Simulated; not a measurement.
## MgSe: the change of pressure with volume scale

All results are calculated. Periodic Kohn-Sham DFT of a crystal at fixed atoms, scaled to volume_scale times the given cell; pressure positive in compression, energy less spherical unpolarised free atoms, largest_vzz the field gradient of largest size among the nuclei.

The cell before it is scaled or strained (space group P6_3mc, No. 186):
```
CELL_PARAMETERS angstrom
4.22150 0.00000 0.00000
-2.11070 3.65590 0.00000
0.00000 0.00000 6.81670
ATOMIC_POSITIONS crystal
Mg 0.66667 0.33333 0.49831
Mg 0.33333 0.66667 0.99831
Se 0.66667 0.33333 0.87669
Se 0.33333 0.66667 0.37669
```

Settings of every row: method frozen-core PAW; functional PBE; relativity scalar; k mesh 7x7x4; filling fermi-dirac; smearing width 0.01 eV; wave cutoff 420 eV; paw set soft_2.

Atom start moment: 0 on all atoms.

Limits: the cell comes from a prototype or a list of computed structures and needn't be the stable phase.

| row | volume scale | V (Å³/atom) | pressure (GPa) | largest V_zz (1e21 V/m^2) |
| --- | --- | --- | --- | --- |
| 1 | 0.94 | 24.723 | 4.589 | 0.088 |
| 2 | 0.96 | 25.249 | ? | ? |
| 3 | 0.98 | 25.775 | 2.166 | 0.082 |
| 4 | 0.99 | 26.038 | 1.632 | -0.089 |
| 5 | 1 | 26.301 | 1.124 | -0.103 |
| 6 | 1.01 | 26.564 | 0.642 | -0.105 |
| 7 | 1.02 | 26.827 | 0.182 | -0.111 |
| 8 | 1.04 | 27.353 | -0.671 | -0.128 |
| 9 | 1.06 | 27.879 | -1.443 | -0.137 |

Question: what pressure should row 2 give?

Worked fit of pressure. Take u = (V_r/V)^(2/3) − 1 with V_r = 26.432 Å³ an atom, which is twice the finite (Eulerian) strain; such expansions in the strain, on which the Birch-Murnaghan equation of state is built, carry the rest volume and the bulk modulus. The shown rows have u = 0.04557, 0.01692, 0.01006, 0.00332, -0.00332, -0.00984, -0.02258, -0.03491. Least squares give pressure = 0.881 + 72.804 × u + 182.63 × u² + 117 × u³ GPa; a parabola predicts inner rows, each left out in turn, worse (root mean square 0.0018 against 0.00061 GPa). The rows lie off it by 0.000, 0.000, 0.000, -0.001, 0.001, 0.000, 0.000, 0.000. The pressure vanishes at u = -0.0125, or V = 26.94 Å³ an atom, and there the bulk modulus at fixed shape and fractions is B = −V dP/dV = (2/3)(1 + u) dP/du = 45 GPa. Letting shape and atoms relax would as a rule lower it, by much in layered, chain or molecular crystals. The withheld row has u = 0.031, so the fit gives 0.881 + 72.804 × (0.031) + 182.63 × (0.031)² + 117 × (0.031)³ = 3.317 GPa.

The calculation gave 3.316 GPa. The fit lies 0.001 GPa (0.017 % of the column's range) above it, one unit of the last digit.

The other values of row 2: largest V_zz 0.084 1e21 V/m^2.

Cost: 9 timed runs behind this (inputs of 4 atoms) took 5.6 to 54 s of wall time each (median 6.7 s), on one thread of various Arm Neoverse and Intel Xeon processors. Launch command of the longest: `dft run input.yaml --threads 1 --pin off --max-ram 4096MiB --backend cpu --events-out ev --progress --plain --runs-dir out`. The hosts were shared, and the program was a development build.
